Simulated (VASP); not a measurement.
A run of VASP 6.6.1 is set up as follows.

INCAR

```
AGGAC    = 1.0          
AGGAX    = 1.0          
ALDAC    = 0.0          
ALDAX    = 1.0          
ALGO     = Fast           # electronic algorithm
EDIFF    = 1E-6           # SCF threshold, eV
EDIFFG   = -0.01          # ionic threshold
ENCUT    = 600            # plane-wave cutoff, eV
GGA      = B5             # functional
IBRION   = 2              # ionic algorithm
ISIF     = 3              # what is computed and relaxed
ISMEAR   = -1             # smearing method
IVDW     = 11             # dispersion correction
LASPH    = True           # aspherical terms in the spheres
LCHARG   = False          # write CHGCAR
LREAL    = False          # projectors in reciprocal space
LWAVE    = False          # write WAVECAR
NELM     = 100            # most SCF steps
NSW      = 40             # ionic steps
PREC     = Accurate       # precision mode
SIGMA    = 0.05           # smearing width, eV
VDW_S6   = 1.0          
VDW_S8   = 1.682        
VDW_SR   = 1.094        
VDW_SR8  = 1.0
```

KPOINTS

```
k-points
0
Gamma
  8 8 7
```

File POSCAR:

```
HfSi2
1.0
    1.8360000000     -7.2850000000      0.0000000000
    1.8360000000      7.2850000000      0.0000000000
    0.0000000000      0.0000000000      3.6410000000
Hf Si
2 4
Direct
    0.1060000000      0.8940000000      0.2500000000
    0.8940000000      0.1060000000      0.7500000000
    0.7500000000      0.2500000000      0.2500000000
    0.2500000000      0.7500000000      0.7500000000
    0.4410000000      0.5590000000      0.2500000000
    0.5590000000      0.4410000000      0.7500000000
```

Potentials or basis: VASP PAW PBE potentials, release 64 (Hf_pv, Si).

Run with:

```console
$ cat potpaw_PBE.64/Hf_pv/POTCAR potpaw_PBE.64/Si/POTCAR > POTCAR
$ mpirun -np 1 vasp_std > vasp.out
```

Task: Estimate the dispersion energy per atom.

Result: -0.577 eV.

Task: Predict the space group after relaxing (to 0.05 Å).

Result: Cmcm (No. 63).

Task: What does it give for the band gap on the k mesh?

Result: None (metal or under the smearing width).

Task: Estimate the relaxed volume.

Result: 16.37 Å³/atom.

The path:
| step | energy change (eV) | largest force (eV/Å) | pressure (GPa) | volume (Å³) |
| --- | --- | --- | --- | --- |
| 1 | 0.0000 | 0.7749 | 0.37 | 97.40 |
| 2 | -0.0467 | 0.4170 | -0.28 | 97.92 |
| 3 | -0.0571 | 0.1233 | -0.63 | 98.30 |
| 4 | -0.0685 | 0.0657 | 0.79 | 97.44 |
| 5 | -0.0685 | 0.0650 | 0.78 | 97.45 |
| 6 | -0.0723 | 0.1338 | -0.40 | 98.39 |
| 7 | -0.0725 | 0.1200 | -0.15 | 98.19 |
| 8 | -0.0736 | 0.0262 | 0.03 | 98.12 |
| 9 | -0.0737 | 0.0172 | 0.06 | 98.11 |
| 10 | -0.0737 | 0.0170 | 0.07 | 98.10 |
| 11 | -0.0737 | 0.0046 | -0.05 | 98.21 |

Caveat: the PAW data sets were made with another functional, which shifts forces and pressure a little; pairwise dispersion overbinds metals, which lowers pressure and volume. The run has no spin-orbit coupling, so splittings on Hf are missing.

Run time: the BLYP+D3 cell relaxation behind this (6 atoms in its input) took 18 min on one MPI rank of Intel Xeon 6975P-C (Granite Rapids). The host was shared with other jobs, which can slow a run.
